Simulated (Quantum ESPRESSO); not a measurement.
The system is AlP.

```
P Al
1.0
     0.00000    2.72550    2.72550
     2.72550    0.00000    2.72550
     2.72550    2.72550    0.00000
P Al
1 1
Direct
  0.75000 0.75000 0.75000
  0.00000 0.00000 0.00000
```

Base run:

* Program: Quantum ESPRESSO 7.5
* Functional: PBE
* Potentials or basis: PseudoDojo 0.4.1 SR PBE standard
* Cutoff: 599 eV
* Density cutoff: 2395 eV
* k mesh: 6 × 6 × 6
* Occupations: fixed
* Spin: no spin polarisation

Its results: band gap on the k mesh, mean-field level 1.57 eV, indirect (least direct gap 3.33 eV).

The run is repeated on the same cell with these changes: functional from PBE to PBEsol; potentials or basis from PseudoDojo 0.4.1 SR PBE standard to PseudoDojo 0.4.1 SR PBEsol standard. What comes out?

Band gap on the k mesh, mean-field level 1.43 eV, indirect (least direct gap 3.21 eV).

A k mesh can miss the band edges.

Wall-clock times with 2 atoms in the input: PBE single point, 25 s on one thread of Arm Neoverse V2; PBEsol single point, 36 s on one thread of Arm Neoverse V1. The times give a sense of scale, and aren't a controlled comparison. The hosts were shared, so the times are rough.
